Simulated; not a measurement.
Write the native input for the program that does the following.

* Task: single point
* Functional: RPBE
* Potentials or basis: all-electron LAPW, scalar-relativistic
* Cutoff: 116 eV (chosen from the basis error)
* Basis error allowed: 0.001 eV/atom
* k mesh: 9 × 9 × 9
* Occupations: gaussian, width 0.02 eV
* Spin: no spin polarisation

Ac:

```
Ac
1.0
     0.00000    2.65550    2.65550
     2.65550    0.00000    2.65550
     2.65550    2.65550    0.00000
Ac
1
Direct
  0.00000 0.00000 0.00000
```

These files were run (other wordings do the same):

input.yaml

```yaml
crystal:
  lattice:
    - [0.0, 2.6555, 2.6555]
    - [2.6555, 0.0, 2.6555]
    - [2.6555, 2.6555, 0.0]
  atoms:
    - { symbol: Ac, position: [0.0, 0.0, 0.0] }
kpoints:
  mp_grid: { grid: [9, 9, 9] }
scf:
  occupations: { method: gaussian, width: 0.02 }
hamiltonian:
  xc: rpbe
  pseudopotentials: { kind: all_electron, lapw: { basis_error: 0.001 } }
output:
  forces: true
  stress: true
  eigenvalues: true
```

Potentials or basis: all-electron LAPW, scalar-relativistic.

Run with:

```sh
$ dft run input.yaml --threads 2 --pin off --max-ram 6144MiB --backend cpu --events-out ev --progress --plain --runs-dir out
```

It gave:

The pressure is 7.4 GPa and the band gap on the k mesh is none (metal or under the smearing width).

Caveat: spin-orbit coupling is left out, which moves the levels of the heavy elements.

Run time: 1.8 s on 2 threads of Arm Neoverse V1, on a shared host, peak memory 0.23 GiB.
